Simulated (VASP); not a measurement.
The system is MgZn2.

```xyz
6
Lattice="2.9868 0.0000 0.0000 -1.4934 2.5866 0.0000 0.0000 0.0000 13.5265" Properties=species:S:1:pos:R:3 pbc="T T T"
Zn    1.4934    0.8622    7.8049
Zn    1.4934    0.8622   12.4848
Zn    0.0000    1.7244    1.0417
Zn    0.0000    1.7244    5.7216
Mg    0.0000    1.7244   10.1448
Mg    1.4934    0.8622    3.3816
```

The cell comes from a database or a generator and needn't be the stable form of this composition.

* Program: VASP 6.6.1
* Task: single point
* Functional: PBE
* Potentials or basis: VASP PAW PBE potentials, release 64 (Zn, Mg)
* Cutoff: 520 eV
* k mesh: 10 × 10 × 2
* Occupations: fermi-dirac, width 0.05 eV
* Spin: no spin polarisation

On this cell: pressure 0.2 GPa; largest force 0.057 eV/Å; band gap on the k mesh none (metal or under the smearing width).

The same run follows on a disturbed copy (atoms moved at random, drawn with an rms of 0.05 Å):

```
Zn Mg
1.0
     2.98676    0.00000    0.00000
    -1.49338    2.58661    0.00000
     0.00000    0.00000   13.52646
Zn Mg
4 2
Direct
  0.65565 0.31809 0.57749
  0.66517 0.32444 0.92131
  0.32603 0.65989 0.07831
  0.33814 0.65370 0.42427
  0.32775 0.67499 0.75204
  0.65630 0.32209 0.24399
```

Question: What changes?

Answer: The energy (extrapolated to zero smearing) moves by +3.8 meV/atom; pressure 0.3 GPa; largest force 0.338 eV/Å; band gap on the k mesh none (metal or under the smearing width).

Forces on the atoms (eV/Å):
```
Zn   0.015  0.030  0.124
Zn  -0.027  0.026  0.127
Zn   0.005 -0.008 -0.232
Zn  -0.040  0.003 -0.243
Mg   0.028 -0.056 -0.114
Mg   0.019  0.005  0.337
```

Stress tensor (GPa, compression positive):
```
 0.64  0.01  0.06
 0.01  0.76  0.02
 0.06  0.02 -0.52
```

Run times: of two timed runs behind this (PBE single point; inputs of 6 atoms), the shorter needed 2.9 min of wall time and the longer 11 min, on one MPI rank of Intel Xeon Platinum 8175M (Skylake/Cascade Lake). Launch command: `mpirun -np 1 vasp_std > vasp.out`. The hosts were shared with other jobs.
